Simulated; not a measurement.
# NaNbO3: Ti on a Na site

What does a Ti on a Na site cost in NaNbO3, and how do its neighbours move? It is set in a cell of 40 host atoms.

Program: an electronic-structure code. Level of theory: DFT PBE, scalar-relativistic, plane waves, PAW. These are calculated values, not measurements.

1 further run of the same task is left out (it didn't finish).

## Step 1: The system as given

It takes space group Pm-3m (No. 221, cubic). Conventional cell: a = 4.009 Å, b = 4.009 Å, c = 4.009 Å, α = 90.00°, β = 90.00°, γ = 90.00°. Around Na (site symmetry m-3m) lie 12 O at 2.84 Å. Around Nb (site symmetry m-3m) lie 6 O at 2.00 Å. O (site symmetry 4/mmm) is surrounded by 2 Nb at 2.00 Å and 4 Na at 2.84 Å.

As a file:

```xyz
5
Lattice="4.0093 0.0000 0.0000 0.0000 4.0093 0.0000 0.0000 0.0000 4.0093" Properties=species:S:1:pos:R:3 pbc="T T T"
Na    0.0000    0.0000    0.0000
Nb    2.0047    2.0047    2.0047
O     2.0047    2.0047    0.0000
O     0.0000    2.0047    2.0047
O     2.0047    0.0000    2.0047
```

Source of the structure: the Materials Project (structure only).

## Step 2: Quick check of gap, pressure and forces

Contents of input.yaml:

```yaml
crystal:
  lattice:
    - [4.009335, 0.0, 0.0]
    - [0.0, 4.009335, 0.0]
    - [0.0, 0.0, 4.009335]
  atoms:
    - { symbol: Na, position: [0.0, 0.0, 0.0] }
    - { symbol: Nb, position: [0.5, 0.5, 0.5] }
    - { symbol: O, position: [0.5, 0.5, 0.0] }
    - { symbol: O, position: [0.0, 0.5, 0.5] }
    - { symbol: O, position: [0.5, 0.0, 0.5] }
basis:
  ecutwfc: 420
kpoints:
  mp_grid: { grid: [4, 4, 4] }
hamiltonian:
  xc: pbe
scf:
  occupations: { method: gaussian, width: 0.1 }
output:
  forces: true
  stress: true
  eigenvalues: true
```

Launch:

```console
dft run input.yaml --threads 4 --pin off --max-ram 6144MiB --backend cpu --events-out ev --progress --plain --runs-dir out
```

The log of the run, shortened:

```text
Warning: RAYON_NUM_THREADS=4 ignored (pool sized by the plan → 4); use --threads N
[...]
Pseudopotentials: kind: paw
Pseudopotential: Na, paw, valence charge 9, recommended cutoff 420 eV (normal), Na.paw
Pseudopotential: Nb, paw, valence charge 13, recommended cutoff 420 eV (normal), Nb.paw
Pseudopotential: O, paw, valence charge 6, recommended cutoff 420 eV (normal), O.paw
Functional definition: PBE
[...]
Crystal: 5 atoms, lattice volume = 64.449 Å³
Basis set: ecut = 420 eV, 1237 PW (Γ), exchange–correlation on 54×54×54 points (8 copies of the dense FFT grid, shifted against one another)
Bands: 25, of which v1, the nominal top of the filled ones, is band 20 counted from 1 (19 counted from 0)
Symmetry: 48 space group operations
[...]
SCF converged after 6 iterations
Free energy (F): -7745.957848 eV
[...]
E sigma→0 (E₀):  -7745.957848 eV
Fermi energy:    7.630344 eV
[...]
--- Forces (eV/Å), atoms counted from 1 ---
  atom   1  Na    -0.00000000     0.00000000    -0.00000000
  atom   2  Nb     0.00000000     0.00000000    -0.00000000
  atom   3  O      0.00000000     0.00000000    -0.00000000
  atom   4  O      0.00000000    -0.00000000    -0.00000000
  atom   5  O      0.00000000    -0.00000000    -0.00000000
[...]
--- Stress (GPa, compression-positive) ---
       -4.252974       0.000000       0.000000
       -0.000000      -4.252974       0.000000
        0.000000       0.000000      -4.252974
  P = ⅓ Tr σ = -4.2530 GPa (-42.530 kbar)
--- Band table (eV; the first three rows and the last of 10) ---
[... band rows left out ...]
[...]
```

It took 0.56 s on 4 threads of Intel Xeon Platinum 8259CL at 2.50GHz (Skylake/Cascade Lake), shared host; peak memory 0.39 GiB.

The probe gives pressure -4.3 GPa, largest force 0.00 eV/Å, gap on this mesh 1.58 eV. The gap decides the next run's mesh: 8×8×8 points and a smearing of 0.02 eV.

## Step 3: Full relaxation

Changes to input.yaml since step 2:

```diff
@@ -14,3 +14,3 @@
 kpoints:
-  mp_grid: { grid: [4, 4, 4] }
+  mp_grid: { grid: [8, 8, 8] }
 hamiltonian:
@@ -18,3 +18,3 @@
 scf:
-  occupations: { method: gaussian, width: 0.1 }
+  occupations: { method: gaussian, width: 0.02 }
 output:
@@ -23 +23,10 @@
   eigenvalues: true
+  write_density: true
+  write_potential: true
+  elf: true
+  volumetric_format: npy
+relax:
+  adjacent_minimum: "off"
+  f_tol: 0.005
+  max_steps: 80
+  cell: { stress_tol: 0.05 }
```

Launch:

```console
dft run input.yaml --threads 4 --pin off --max-ram 6144MiB --backend cpu --events-out ev --progress --plain --runs-dir out
```

The log of the run:

```text
Warning: RAYON_NUM_THREADS=4 ignored (pool sized by the plan → 4); use --threads N
Engine: dft, x86_64-unknown-linux-gnu
Pseudopotentials: kind: paw
Pseudopotential: Na, paw, valence charge 9, recommended cutoff 420 eV (normal), Na.paw
Pseudopotential: Nb, paw, valence charge 13, recommended cutoff 420 eV (normal), Nb.paw
Pseudopotential: O, paw, valence charge 6, recommended cutoff 420 eV (normal), O.paw
Functional definition: PBE
  parameter kappa = 0.804
  parameter beta = 0.06672455060314922
  exchange = pbe_x(kappa = kappa, mu = beta*pi^2/3)
  correlation = pbe_c(beta = beta)
Crystal: 5 atoms, lattice volume = 64.449 Å³
Basis set: ecut = 420 eV, 1237 PW (Γ), exchange–correlation on 54×54×54 points (8 copies of the dense FFT grid, shifted against one another)
Bands: 25, of which v1, the nominal top of the filled ones, is band 20 counted from 1 (19 counted from 0)
Symmetry: 48 space group operations
Space group: Pm-3m (ITA 221), of the structure as read, at distance tolerance 4.0e-5 Å
k-points: 35 of 512
Non-local potential: Na, projectors of the file, l = 0: 3, l = 1: 2, l = 2: 1
Non-local potential: Nb, projectors of the file, l = 0: 3, l = 1: 2, l = 2: 2, l = 3: 1
Non-local potential: O, projectors of the file, l = 0: 2, l = 1: 2, l = 2: 1
PAW form: soft (Blöchl's): semilocal exchange-correlation on the pseudo side does not see the compensation charge
PAW one-centre angular grid: Na, 110 points (default); XC on 64 Gauss nodes
PAW one-centre angular grid: Nb, 590 points (default); XC on 64 Gauss nodes
PAW one-centre angular grid: O, 110 points (default); XC on 64 Gauss nodes
Initial density: superposition of atomic densities (neutral atoms: chi_scale 0, normalization atom), corrected by the library's trained network
Initial wavefunctions: pseudopotential atomic-orbital guess
Functional: x = pbe(κ = 0.804, μ = 0.2195149727645171), c = pbe(β = 0.06672455060314922)
SCF iter   1: F=—  HF=-7745.985510 eV  |F-HF|=—  |Δ(HF+E_count)|=         —  Δρ=1.32e-3  dr2=7.46e-4  ethr=1.77e-3  ⟨swp⟩=6.0  Hψ=3898  notcnv=0
preconditioner: auto → Resta (q_TF=auto, 2.520 Å⁻¹)  ε∞=4.1  [insulator: Δε(μ)=1.604 eV  Ē_g=14.317 eV  σ=0.020 eV  W_gap=1.00  n_scr=18 (ndim 8)  ℏωp=25.3 eV  f_vac=0.048  D(μ)=0.00/eV (n_scr^D=0)  ε∞_Penn≈4.1]
SCF iter   2: F=—  HF=-7745.985914 eV  |F-HF|=—  |Δ(HF+E_count)|=   4.04e-4  Δρ=6.63e-4  dr2=2.45e-4  ethr=1.86e-6  ⟨swp⟩=2.1  Hψ=1910  notcnv=0  defer=5
SCF iter   3: F=—  HF=-7745.985951 eV  |F-HF|=—  |Δ(HF+E_count)|=   3.72e-5  Δρ=4.11e-4  dr2=1.32e-4  ethr=6.13e-7  ⟨swp⟩=2.0  Hψ=1444  notcnv=0  defer=5
SCF iter   4: F=—  HF=-7745.985923 eV  |F-HF|=—  |Δ(HF+E_count)|=   2.81e-5  Δρ=1.15e-4  dr2=9.78e-6  ethr=3.29e-7  ⟨swp⟩=2.0  Hψ=1130  notcnv=0  defer=5
SCF iter   5: F=—  HF=-7745.986910 eV  |F-HF|=—  |Δ(HF+E_count)|=   9.87e-4  Δρ=4.42e-5  dr2=1.08e-6  ethr=2.45e-8  ⟨swp⟩=2.1  Hψ=1506  notcnv=0  defer=5
SCF iter   6: F=—  HF=-7745.986910 eV  |F-HF|=—  |Δ(HF+E_count)|=   2.03e-7  Δρ=1.82e-5  dr2=1.58e-7  ethr=2.71e-9  ⟨swp⟩=2.8  Hψ=1551  notcnv=0  defer=5
SCF iter   7: F=-7745.986910 eV  HF=-7745.986910 eV  |F-HF|=8.39e-9  |Δ(HF+E_count)|=   2.25e-8  Δρ=4.07e-6  dr2=1.02e-8  ethr=2.50e-10  ⟨swp⟩=10.4  Hψ=5266  notcnv=0
SCF 1 converged in 7 iterations: F = -7745.986910 eV  dr2 = 1.02e-8
relax step   1: F+E_penalty+E_count = -7745.98691000 eV  Δ(F+E_penalty+E_count) = +0.000e0 eV  max|allowed force component| = 1.784e-29 eV/Å  Δτ_max = 0.0000 Å  P = -4.283 GPa  Ω = 64.449 Å³  (7 SCF iters, dr2 threshold 1.00e-7 eV, accepted)
[... 12 lines left out ...]
relax step   2: F+E_penalty+E_count = -7746.01350699 eV  Δ(F+E_penalty+E_count) = -2.660e-2 eV  max|allowed force component| = 1.854e-30 eV/Å  Δτ_max = 0.0000 Å  P = +0.529 GPa  Ω = 62.734 Å³  energy of the carried Pulay correction = +5.905e-3 eV  (6 SCF iters, dr2 threshold 5.00e-7 eV, accepted)
[... 19 lines left out ...]
relax step   4: F+E_penalty+E_count = -7746.00875698 eV  Δ(F+E_penalty+E_count) = +4.400e-3 eV  max|allowed force component| = 6.976e-30 eV/Å  Δτ_max = 0.0000 Å  P = -0.156 GPa  Ω = 62.918 Å³  stress off target by 1.56e-1 GPa  SCF on the basis re-selected at this cell (its energy is not comparable with the rows above)  (6 SCF iters)
[... 19 lines left out ...]
relax step   6: F+E_penalty+E_count = -7746.00856558 eV  Δ(F+E_penalty+E_count) = +3.979e-4 eV  max|allowed force component| = 5.634e-30 eV/Å  Δτ_max = 0.0000 Å  P = -0.005 GPa  Ω = 62.865 Å³  stress off target by 5.42e-3 GPa  SCF on the basis re-selected at this cell (its energy is not comparable with the rows above)  (6 SCF iters)
[... 1 line left out ...]
SCF converged after 6 iterations
Free energy (F): -7746.008566 eV
Harris-Foulkes:  -7746.008566 eV  (|F-HF|=1.82e-12)
Internal energy: -7746.008566 eV  (E = F + TS)
E sigma→0 (E₀):  -7746.008566 eV
Fermi energy:    7.966148 eV
--- Per-component energies (eV) ---
  E_band       = -386.850890
  E_kinetic    = 1040.258395
  E_local      = -3165.219431  (includes V_loc(G=0)·N_el)
  E_nonlocal   = 372.130699
  E_hartree    = 1082.256682
  E_xc         = -436.933346
  E_vxc        = -546.680209  (∫ρ·V_xc dr)
  E_paw        = -3808.596895  (= ΣΔE_a)
  E_vpaw       = -251.860981  (= ΣTr[D̂ρ^β])
  E_aug_tail   = 0.007191  (compensation charges beyond the density's cutoff)
  E_ewald      = -2829.911861
  E_smearing   = -0.000000  (= −TS)
  E_closure    = -0.000000  (closes the sum)
  Σ components = -7746.008566   (vs F -7746.008566, Δ=0.00e0)
--- Forces (eV/Å), atoms counted from 1 ---
  atom   1  Na    -0.00000000    -0.00000000     0.00000000
  atom   2  Nb    -0.00000000     0.00000000     0.00000000
  atom   3  O      0.00000000    -0.00000000     0.00000000
  atom   4  O      0.00000000    -0.00000000    -0.00000000
  atom   5  O      0.00000000     0.00000000    -0.00000000
  max |Σ_I F_I| component: 3.39e-30 eV/Å
--- Stress (GPa, compression-positive) ---
       -0.005420      -0.000000       0.000000
       -0.000000      -0.005420       0.000000
       -0.000000       0.000000      -0.005420
  P = ⅓ Tr σ = -0.0054 GPa (-0.054 kbar)
--- Band table (eV; the first three rows and the last of 35) ---
  k-point 0: bands = ["-47.7269", "-42.9409", "-23.8202", "-23.8202", "-23.8202", "-14.8512", "-14.8512", "-14.8512", "-10.1859", "-9.6787", "-9.6787", "4.6466", "4.6466", "4.6466", "6.0663", "6.0663", "6.0663", "6.3777", "6.3777", "6.3777", "8.7931", "8.7931", "8.7931", "11.9401", "12.6717"]
  k-point 1: bands = ["-47.7266", "-42.9409", "-23.8419", "-23.8195", "-23.8195", "-14.8543", "-14.8511", "-14.8511", "-10.1246", "-9.6757", "-9.5794", "4.3512", "4.6256", "4.6256", "5.8257", "5.8257", "5.8540", "6.0133", "6.3244", "6.3244", "8.8035", "9.2664", "9.2664", "12.2158", "12.6742"]
  k-point 2: bands = ["-47.7258", "-42.9408", "-23.8935", "-23.8176", "-23.8176", "-14.8618", "-14.8507", "-14.8507", "-10.0319", "-9.6686", "-9.2619", "3.4057", "4.5459", "4.5459", "5.1651", "5.3889", "5.3889", "5.8901", "6.3045", "6.3045", "8.8288", "10.2124", "10.2124", "12.6798", "12.9085"]
  k-point 34: bands = ["-47.7202", "-42.9402", "-23.9531", "-23.9531", "-23.9531", "-14.8606", "-14.8606", "-14.8606", "-8.6236", "-8.6236", "-8.6236", "1.6951", "1.6951", "2.5831", "2.5831", "2.5831", "2.6487", "7.1392", "7.1392", "7.1392", "12.5805", "12.5805", "12.5805", "14.5404", "18.3344"]
--- Relaxed structure (4 steps of the walk, 4 accepted, 2 SCFs on fresh bases) ---
  F+E_penalty+E_count = -7746.00856558 eV   max|allowed force component| = 5.634e-30 eV/Å   (the final SCF, on the basis selected at the relaxed cell)
  cell:  # Å, volume = 62.8651 Å³
    - [3.9762156682389, -6.419766481290785e-35, -1.2839532962581572e-34]
    - [-2.567906592516314e-34, 3.9762156682389, 0.0]
    - [-3.209883240645393e-34, 0.0, 3.9762156682389]
  atoms:
    - { symbol: Na, position: [-2.00150601076036e-36, -1.2509412566157618e-37, 2.7770895899142056e-36] }
    - { symbol: Nb, position: [0.5, 0.5, 0.5] }
    - { symbol: O, position: [0.5, 0.5, -9.757341802398677e-37] }
    - { symbol: O, position: [-7.86327377709124e-48, 0.5, 0.5] }
    - { symbol: O, position: [0.5, -1.25094125672954e-37, 0.5] }
```

Wall time 7 s (4 threads of Intel Xeon Platinum 8259CL at 2.50GHz (Skylake/Cascade Lake), shared host); peak memory 0.47 GiB.

Relaxation path:

| step | energy from step 1 (eV/cell) | largest force component (eV/Å) | pressure (GPa) | volume (Å³) |
| --- | --- | --- | --- | --- |
| 1 | 0.0000 | 0.0000 | -4.28 | 64.45 |
| 2 | -0.0266 | 0.0000 | 0.53 | 62.73 |
| 3 | -0.0262 | 0.0000 | -0.02 | 62.92 |
| 4 | -0.0218 | 0.0000 | -0.16 | 62.92 |
| 5 | -0.0221 | 0.0000 | 0.00 | 62.87 |
| 6 | -0.0217 | 0.0000 | -0.01 | 62.87 |

Step 1 is the start. Steps 4, 6 each repeat the geometry before them on a plane-wave basis chosen anew, so the energy can jump there without any move.

|  | before | after | change |
| --- | --- | --- | --- |
| a (Å) | 4.009 | 3.976 | -0.8 % |
| b (Å) | 4.009 | 3.976 | -0.8 % |
| c (Å) | 4.009 | 3.976 | -0.8 % |
| volume (Å³/atom) | 12.89 | 12.57 | -2.5 % |
| shortest distance (Å) | 2.005 | 1.988 | -0.8 % |
| space group (0.01 Å) | Pm-3m | Pm-3m | same |

The run keeps the 48 symmetry operations of the start, so it could not have lowered the symmetry.

Density in a lattice plane of the grid's cell (edges 3.98 and 3.98 Å, at 0.500 of the third edge), which holds Nb and O.

Values in e/Å³, 12 rows by 12 columns:
```
0.03 0.04 0.08 0.24 1.04 3.44 5.38 3.44 1.04 0.24 0.08 0.04
0.08 0.08 0.09 0.17 0.51 1.22 1.81 1.22 0.51 0.17 0.09 0.08
0.29 0.24 0.17 0.17 0.32 0.65 0.88 0.65 0.32 0.17 0.17 0.24
1.51 1.04 0.51 0.32 0.80 2.04 2.87 2.04 0.80 0.32 0.51 1.04
5.24 3.44 1.22 0.65 2.04 4.42 5.04 4.42 2.04 0.65 1.22 3.44
7.68 5.38 1.81 0.88 2.87 5.04 4.19 5.04 2.87 0.88 1.81 5.38
5.24 3.44 1.22 0.65 2.04 4.42 5.04 4.42 2.04 0.65 1.22 3.44
1.51 1.04 0.51 0.32 0.80 2.04 2.87 2.04 0.80 0.32 0.51 1.04
0.29 0.24 0.17 0.17 0.32 0.65 0.88 0.65 0.32 0.17 0.17 0.24
0.08 0.08 0.09 0.17 0.51 1.22 1.81 1.22 0.51 0.17 0.09 0.08
0.03 0.04 0.08 0.24 1.04 3.44 5.38 3.44 1.04 0.24 0.08 0.04
0.02 0.03 0.08 0.29 1.51 5.24 7.68 5.24 1.51 0.29 0.08 0.03
```
Columns run along the first of these edges and rows up along the second, over one cell in 12 and 12 even steps from the bottom left corner. Atoms in the plane (fractional): Nb at (0.50, 0.50), O at (0.50, 1.00), O at (1.00, 0.50).

ELF in the same plane.

Ten even steps from '0' (0.01) to '9' (0.82):
```
000014789986568998741000
000012589999899998521000
100001357999999975310000
432100124566666542100123
776421011122222111012467
998752111345654311125789
999974124789998742147999
899985147998889974158999
568985258975357985258986
247985258862026885258974
568985258975357985258986
899985147998889974158999
999974124789998742147999
998752111345654311125789
776421011122222111012467
432100124566666542100123
100001357999999975310000
000012589999899998521000
000014789986568998741000
000024799974247999742000
```
Columns run along the first of these edges and rows up along the second, over one cell in 24 and 20 even steps from the bottom left corner. Atoms in the plane (fractional): Nb at (0.50, 0.50), O at (0.50, 1.00), O at (1.00, 0.50).

Both are smooth fields of the valence electrons: close to the nuclei they are not physical.

Maxima of ELF outside the ion cores: 0.83 in the shell around O, 0.6 Å from O.

## Step 4: The same system, input altered

Contents of input.yaml:

```yaml
crystal:
  lattice:
    - [3.9762156682, 0.0, 0.0]
    - [0.0, 3.9762156682, 0.0]
    - [0.0, 0.0, 3.9762156682]
  atoms:
    - { symbol: Na, position: [0.0, 0.0, 0.0] }
    - { symbol: Nb, position: [0.5, 0.5, 0.5] }
    - { symbol: O, position: [0.5, 0.5, 0.0] }
    - { symbol: O, position: [0.0, 0.5, 0.5] }
    - { symbol: O, position: [0.5, 0.0, 0.5] }
basis:
  ecutwfc: 420
kpoints:
  mp_grid: { grid: [0, 8, 8] }
hamiltonian:
  xc: pbe
scf:
  occupations: { method: gaussian, width: 0.02 }
  max_iter: 80
output:
  forces: true
  eigenvalues: true
  stress: true
```

Launch:

```console
dft run input.yaml --threads 4 --pin off --max-ram 6144MiB --backend cpu --events-out ev --progress --plain --runs-dir out
```

The log of the run:

```text
Error: invalid value for `kpoints.mp_grid.grid`: each dimension must be in 1..=255
```

Wall time 0.08 s (4 threads of Intel Xeon Platinum 8259CL at 2.50GHz (Skylake/Cascade Lake), shared host); peak memory 0.093 GiB.

## Step 5: Why it ended so

The run ended at the input check. Its message: «invalid value for `kpoints.mp_grid.grid`: each dimension must be in 1..=255»

The suspect setting: kpoints.mp_grid.grid is [0, 8, 8]. No mesh follows from the k-point block as it stands.

The cure: set kpoints.mp_grid.grid to [8, 8, 8].

## Step 6: Band edges over the zone of the host

Contents of input.yaml:

```yaml
crystal:
  lattice:
    - [3.9762156682, 0.0, 0.0]
    - [0.0, 3.9762156682, 0.0]
    - [0.0, 0.0, 3.9762156682]
  atoms:
    - { symbol: Na, position: [0.0, 0.0, 0.0] }
    - { symbol: Nb, position: [0.5, 0.5, 0.5] }
    - { symbol: O, position: [0.5, 0.5, 0.0] }
    - { symbol: O, position: [0.0, 0.5, 0.5] }
    - { symbol: O, position: [0.5, 0.0, 0.5] }
basis:
  ecutwfc: 420
  xc_grid: 2
kpoints:
  mp_grid: { grid: [8, 8, 8] }
  band_path: { path: [VBM, CBM], npoints: 2 }
hamiltonian:
  xc: pbe
scf:
  occupations: { method: gaussian, width: 0.01 }
output:
  forces: true
  stress: true
  eigenvalues: true
```

Launch:

```console
dft run input.yaml --threads 4 --pin off --max-ram 6144MiB --backend cpu --events-out ev --progress --plain --runs-dir out
```

The log of the run, shortened:

```text
Warning: RAYON_NUM_THREADS=4 ignored (pool sized by the plan → 4); use --threads N
[...]
Pseudopotentials: kind: paw
Pseudopotential: Na, paw, valence charge 9, recommended cutoff 420 eV (normal), Na.paw
Pseudopotential: Nb, paw, valence charge 13, recommended cutoff 420 eV (normal), Nb.paw
Pseudopotential: O, paw, valence charge 6, recommended cutoff 420 eV (normal), O.paw
Functional definition: PBE
[...]
Crystal: 5 atoms, lattice volume = 62.865 Å³
[...]
  atom   2  Nb     0.00000000     0.00000000     0.00000000
  atom   3  O      0.00000000     0.00000000    -0.00000000
  atom   4  O      0.00000000    -0.00000000    -0.00000000
  atom   5  O      0.00000000    -0.00000000    -0.00000000
[...]
--- Stress (GPa, compression-positive) ---
       -0.005162       0.000000       0.000000
       -0.000000      -0.005162       0.000000
        0.000000       0.000000      -0.005162
  P = ⅓ Tr σ = -0.0052 GPa (-0.052 kbar)
--- Band table (eV; the first three rows and the last of 35) ---
[... band rows left out ...]
[...]
```

It took 2.3 s on 4 threads of Intel Xeon Platinum 8259CL at 2.50GHz (Skylake/Cascade Lake), shared host; peak memory 0.44 GiB.

bands.tsv puts the valence top at k = (0.500, 0.500, 0.500) and the conduction bottom at (0.000, 0.000, 0.000) (fractions of the reciprocal vectors), 1.654 eV apart.

## Step 7: Dielectric tensors of the host

Changes to input.yaml since step 6:

```diff
@@ -13,6 +13,4 @@
   ecutwfc: 420
-  xc_grid: 2
 kpoints:
-  mp_grid: { grid: [8, 8, 8] }
-  band_path: { path: [VBM, CBM], npoints: 2 }
+  mp_grid: { grid: [6, 6, 6] }
 hamiltonian:
@@ -20,6 +18,7 @@
 scf:
-  occupations: { method: gaussian, width: 0.01 }
-output:
-  forces: true
-  stress: true
-  eigenvalues: true
+  occupations: { method: fixed }
+output: {}
+phonons:
+  method: dfpt
+  dielectric: true
+  rigid_motions: translations
```

Launch:

```console
dft run input.yaml --threads 4 --pin off --max-ram 6144MiB --backend cpu --events-out ev --progress --plain --runs-dir out
```

The log of the run, shortened:

```text
Warning: RAYON_NUM_THREADS=4 ignored (pool sized by the plan → 4); use --threads N
[...]
Pseudopotentials: kind: paw
Pseudopotential: Na, paw, valence charge 9, recommended cutoff 420 eV (normal), Na.paw
Pseudopotential: Nb, paw, valence charge 13, recommended cutoff 420 eV (normal), Nb.paw
Pseudopotential: O, paw, valence charge 6, recommended cutoff 420 eV (normal), O.paw
Functional definition: PBE
[...]
Crystal: 5 atoms, lattice volume = 62.865 Å³
Basis set: ecut = 420 eV, 1237 PW (Γ), exchange–correlation on 54×54×54 points (8 copies of the dense FFT grid, shifted against one another)
[...]
WARN: field response: ε∞ stands inside a basis, on 8×8×8 points; the force constants stand on the 6×6×6 k-mesh, whose period is 13.04 times the interband length at k = (0.0000, 0.0000, 0.0000), direct gap 2.414 eV, under 14: take them and everything formed from them as unconverged, and [...]
      ω (cm⁻¹)  modes    IR ((D/Å)²/amu)
       -204.26      2           156.4508
        106.42      1             0.0076
        107.70      2             0.6398
        171.10      3             0.0000
        373.56      1             7.2503
        509.69      2            60.9031
        825.69      1           101.7390
  optical modes at Γ + LO–TO along q̂ = [0.0000, 0.0000, 1.0000]:
      ω (cm⁻¹)  modes    IR ((D/Å)²/amu)
       -204.26      2           156.4508
        106.42      1             0.0076
        107.70      2             0.6398
        171.10      3             0.0000
        373.56      1             7.2503
        509.69      2            60.9031
        825.69      1           101.7390
```

Wall time 28 s (4 threads of Intel Xeon Platinum 8259CL at 2.50GHz (Skylake/Cascade Lake), shared host); peak memory 0.84 GiB.

[end of part 1 of 3]
